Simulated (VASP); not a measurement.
# Zn23HO24 (a cell with a defect) in VASP: further runs, part 2 of 2

VASP 6.6.1. The steps go on from the part before.

## Step 3: Relaxation of the atoms, PBE, collinear spin, ferromagnetic start

Input file INCAR:

```
PREC = Normal
ENCUT = 450
EDIFF = 1E-6
ISMEAR = 0
SIGMA = 0.01
LREAL = Auto
LASPH = T
NELM = 150
ALGO = Normal
ISIF = 2
LWAVE = F
LCHARG = F
ISPIN = 2
MAGMOM = 0 0 0 0 0 0 0 0 0 0 0 0 0 0 0 0 0 0 0 0 0 0 0 0 0 0 0 0 0 0 0 0 0 0 0 0 0 0 0 0 0 0 0 0 0 0 0 2
LORBIT = 11
GGA = PE
IBRION = 2
NSW = 70
EDIFFG = -0.025
AMIX = 0.2
BMIX = 1E-4
AMIX_MAG = 0.8
BMIX_MAG = 1E-4
ICORELEVEL = 1
NELECT = 422.0
ISYM = 0
LUSENCCL = F
```

Input file KPOINTS:

```
Automatic mesh
0
Monkhorst-Pack
  2 2 2
```

Input file POSCAR:

```
Zn23HO24
1.0
    3.2865000000     -5.6923860000      5.3003900000
    3.2865020000      5.6923860000      5.3003900000
   -6.5730020000      0.0000000000      5.3003900000
Zn O H
23 24 1
Direct
    0.8311200000      0.6649700000      0.9950900000
    0.1641400000      0.4988400000      0.8421400000
    0.6673300000      0.4967800000      0.3345900000
    0.9961100000      0.3303800000      0.1695100000
    0.3385000000      0.6710500000      0.4958500000
    0.6612500000      0.0094000000      0.8306900000
    0.9996100000      0.8323500000      0.6664100000
    0.3359100000      0.1659300000      0.9981500000
    0.5007200000      0.8356000000      0.1640900000
    0.8248000000      0.1705700000      0.5028100000
    0.1659100000      0.9961800000      0.3346100000
    0.8244900000      0.4966900000      0.6671700000
    0.1656200000      0.8357000000      0.9990200000
    0.5022900000      0.6681400000      0.8339900000
    0.9985900000      0.6650900000      0.3310800000
    0.3349700000      0.4989800000      0.1660700000
    0.6674500000      0.8337000000      0.5013400000
    0.9988600000      0.1663800000      0.8341700000
    0.3366900000      0.0047200000      0.6697600000
    0.6621400000      0.3358600000      0.9952900000
    0.8318600000      0.9998000000      0.1675300000
    0.1642800000      0.3250200000      0.4959800000
    0.5027500000      0.1697800000      0.3380900000
    0.6309200000      0.2938500000      0.4495400000
    0.9639300000      0.6242800000      0.7899300000
    0.2943200000      0.4572700000      0.6270200000
    0.7952500000      0.4609800000      0.1256200000
    0.1251200000      0.2918500000      0.9626700000
    0.4605900000      0.6272300000      0.2910200000
    0.7941900000      0.9595800000      0.6273700000
    0.1275000000      0.7873100000      0.4604000000
    0.4545600000      0.1193500000      0.7998800000
    0.6285400000      0.7981500000      0.9599300000
    0.9604800000      0.1232200000      0.2961300000
    0.2909600000      0.9578400000      0.1288200000
    0.6311400000      0.4715300000      0.8022700000
    0.9589700000      0.7924000000      0.1250300000
    0.2924000000      0.6280100000      0.9603800000
    0.7939300000      0.6276200000      0.4591800000
    0.1275600000      0.4583300000      0.2939600000
    0.4589300000      0.7933600000      0.6257300000
    0.7934000000      0.1277600000      0.9617000000
    0.1245700000      0.9598000000      0.7916900000
    0.4577900000      0.2922200000      0.1280000000
    0.6256500000      0.9584200000      0.2942100000
    0.9613000000      0.2934800000      0.6268900000
    0.2927600000      0.1226000000      0.4587700000
    0.3967000000      0.3953700000      0.6474900000
```

Potentials or basis: VASP PAW PBE potentials, release 64 (Zn, O, H).

Run with:

```console
$ cat potpaw_PBE.64/Zn/POTCAR potpaw_PBE.64/O/POTCAR potpaw_PBE.64/H/POTCAR > POTCAR
$ mpirun -np 1 vasp_std > vasp.out
```

Run time: 9.8 min. Hardware: 1 × NVIDIA H100 80GB with 1 thread of AMD EPYC 7R13 (Zen 3), shared host; peak memory 1.8 GiB.

It converged, with:

| Property | Result |
| --- | --- |
| Free energy | -213.1955 eV |
| Largest force after relaxing | 0.022 eV/Å |
| Net moment | 0.00 μB per cell |
| Valence electrons inside the program's atomic spheres | Zn 10.79, 10.80, 10.82, 10.81; O 5.00, 5.11, 5.01; H 0.70 |

Forces in eV/Å, atoms in the order of the input:
```
Zn  -0.001  0.000 -0.007
Zn   0.016 -0.013 -0.008
Zn  -0.007  0.002 -0.003
Zn   0.013 -0.006 -0.005
Zn  -0.006 -0.009 -0.004
Zn  -0.006 -0.007  0.000
Zn   0.000  0.006 -0.004
Zn  -0.004 -0.009 -0.003
Zn  -0.005 -0.003  0.007
Zn   0.002 -0.001 -0.008
Zn   0.004  0.007  0.000
Zn  -0.002 -0.005  0.012
Zn   0.001 -0.004 -0.005
Zn   0.007 -0.007  0.006
Zn  -0.001  0.000 -0.004
Zn  -0.001  0.003  0.003
Zn   0.002  0.014  0.002
Zn  -0.003  0.003 -0.003
Zn  -0.006  0.001  0.008
Zn   0.000 -0.003  0.011
Zn  -0.005  0.010 -0.006
Zn  -0.002  0.000  0.009
Zn  -0.001 -0.002  0.001
O   -0.017  0.002  0.011
O    0.005  0.005  0.008
O    0.014 -0.011 -0.003
O   -0.010 -0.003  0.001
O    0.006 -0.007 -0.005
O    0.003  0.007 -0.004
O   -0.006  0.000 -0.002
O    0.005  0.013  0.000
O    0.004  0.005  0.006
O    0.002 -0.003  0.005
O    0.003  0.003 -0.002
O    0.003  0.002 -0.003
O    0.002 -0.001  0.005
O    0.000  0.001 -0.002
O    0.002 -0.003 -0.002
O   -0.002  0.006 -0.004
O   -0.003  0.003 -0.010
O    0.004  0.002  0.003
O    0.000  0.004  0.004
O   -0.005  0.003 -0.001
O    0.002 -0.004  0.004
O   -0.001  0.002  0.005
O   -0.004 -0.003 -0.005
O    0.001  0.005 -0.003
H   -0.003 -0.005 -0.007
```

Final structure:
```
Zn O H
1.0
     3.28650   -5.69239    5.30039
     3.28650    5.69239    5.30039
    -6.57300    0.00000    5.30039
Zn O H
23 24 1
Direct
  0.83112 0.66497 0.99509
  0.16414 0.49884 0.84214
  0.66733 0.49678 0.33459
  0.99611 0.33038 0.16951
  0.33850 0.67105 0.49585
  0.66125 0.00940 0.83069
  0.99961 0.83235 0.66641
  0.33591 0.16593 0.99815
  0.50072 0.83560 0.16409
  0.82480 0.17057 0.50281
  0.16591 0.99618 0.33461
  0.82449 0.49669 0.66717
  0.16562 0.83570 0.99902
  0.50229 0.66814 0.83399
  0.99859 0.66509 0.33108
  0.33497 0.49898 0.16607
  0.66745 0.83370 0.50134
  0.99886 0.16638 0.83417
  0.33669 0.00472 0.66976
  0.66214 0.33586 0.99529
  0.83186 0.99980 0.16753
  0.16428 0.32502 0.49598
  0.50275 0.16978 0.33809
  0.63092 0.29385 0.44954
  0.96393 0.62428 0.78993
  0.29432 0.45727 0.62702
  0.79525 0.46098 0.12562
  0.12512 0.29185 0.96267
  0.46059 0.62723 0.29102
  0.79419 0.95958 0.62737
  0.12750 0.78731 0.46040
  0.45456 0.11935 0.79988
  0.62854 0.79815 0.95993
  0.96048 0.12322 0.29613
  0.29096 0.95784 0.12882
  0.63114 0.47153 0.80227
  0.95897 0.79240 0.12503
  0.29240 0.62801 0.96038
  0.79393 0.62762 0.45918
  0.12756 0.45833 0.29396
  0.45893 0.79336 0.62573
  0.79340 0.12776 0.96170
  0.12457 0.95980 0.79169
  0.45779 0.29222 0.12800
  0.62565 0.95842 0.29421
  0.96130 0.29348 0.62689
  0.29276 0.12260 0.45877
  0.39670 0.39537 0.64749
```

Levels at points of the mesh, in eV from the valence-band top:
Spin up:
```tsv
k point	band 207	band 208	band 209	band 210	band 211	band 212	band 213	band 214	band 215	band 216
(0.25, 0.25, 0.25)	-0.46	-0.36	-0.24	-0.12	0.00	1.86	3.65	3.73	3.83	4.47
```
Spin down:
| k point | band 209 | band 210 | band 211 | band 212 | band 213 | band 214 |
| --- | --- | --- | --- | --- | --- | --- |
| (0.25, 0.25, 0.25) | -0.24 | -0.12 | 0.00 | 1.86 | 3.65 | 3.73 |

Core levels (eV, on the scale of the bands):
```
atom                                                  levels
1 Zn  1s -9517.6, 2s -1151.1, 2p -996.8, 3s -122.7, 3p -76.9
2 Zn  1s -9517.9, 2s -1151.4, 2p -997.0, 3s -123.0, 3p -77.2
3 Zn  1s -9517.4, 2s -1150.9, 2p -996.6, 3s -122.5, 3p -76.7
4 Zn  1s -9517.7, 2s -1151.2, 2p -996.9, 3s -122.8, 3p -77.0
5 Zn  1s -9517.9, 2s -1151.4, 2p -997.1, 3s -123.0, 3p -77.2
6 Zn  1s -9517.4, 2s -1150.9, 2p -996.6, 3s -122.5, 3p -76.7
```

Caveat: the cell is charged against a uniform background, so pressure and absolute levels hang on convention; the relaxation stopped at its first step, so nothing moved.
